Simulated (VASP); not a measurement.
The system is HgS.

```
Hg S
1.0
     4.14500    0.00000    0.00000
    -2.07250    3.58968    0.00000
     0.00000    0.00000    9.49600
Hg S
3 3
Cartesian
  2.9836 0.0000 6.3307
  -1.4918 2.5838 3.1653
  0.5807 1.0058 0.0000
  2.0265 0.0000 1.5827
  -1.0132 1.7550 7.9133
  1.0593 1.8347 4.7480
```

Measurements of this composition are mostly on another form, of space group No. 152.

* Program: VASP 6.6.1
* Task: relaxation of cell and atoms
* Functional: PBEsol
* Potentials or basis: VASP PAW PBE potentials, release 64 (Hg, S)
* Cutoff: 600 eV
* k mesh: 9 × 9 × 3
* Occupations: gaussian, width 0.03 eV
* Spin: no spin polarisation

At the start: pressure 1.0 GPa; volume 23.55 Å³/atom.

Where does the relaxation end?

Over 11 steps the energy falls by 2.8 meV/atom and the volume is 23.31 Å³/atom (-1.0 %); space group P3_221 (No. 154, to 0.05 Å).

The path:
| step | energy change (eV) | largest force (eV/Å) | pressure (GPa) | volume (Å³) |
| --- | --- | --- | --- | --- |
| 1 | 0.0000 | 0.2609 | 1.05 | 141.29 |
| 2 | -0.0062 | 0.0273 | -0.80 | 144.47 |
| 3 | -0.0094 | 0.0765 | -0.14 | 143.27 |
| 4 | -0.0107 | 0.0629 | -0.12 | 143.03 |
| 5 | -0.0130 | 0.0305 | -0.04 | 142.28 |
| 6 | -0.0132 | 0.0406 | -0.01 | 141.98 |
| 7 | -0.0136 | 0.0385 | -0.01 | 141.85 |
| 8 | -0.0148 | 0.0316 | -0.01 | 141.47 |
| 9 | -0.0164 | 0.0190 | -0.01 | 140.71 |
| 10 | -0.0165 | 0.0117 | 0.03 | 139.18 |
| 11 | -0.0169 | 0.0073 | 0.01 | 139.86 |

Final structure:
```
Hg S
1.0
     4.13771    0.00000    0.00000
    -2.06886    3.58336    0.00000
     0.00000    0.00000    9.43251
Hg S
3 3
Cartesian
  2.9245 0.0000 6.2883
  -1.4623 2.5327 3.1442
  0.6066 1.0507 0.0000
  0.0118 3.5834 1.5721
  3.0974 1.8019 7.8604
  1.0285 1.7815 4.7163
```

Caveat: the PAW data sets were made with another functional, which shifts forces and pressure a little.

Run time: the PBEsol cell relaxation behind this (6 atoms in its input) took 6.7 min of wall time on 2 MPI ranks of Intel Xeon 6975P-C (Granite Rapids). The command was `mpirun -np 2 vasp_std > vasp.out`. The host was shared with other jobs.
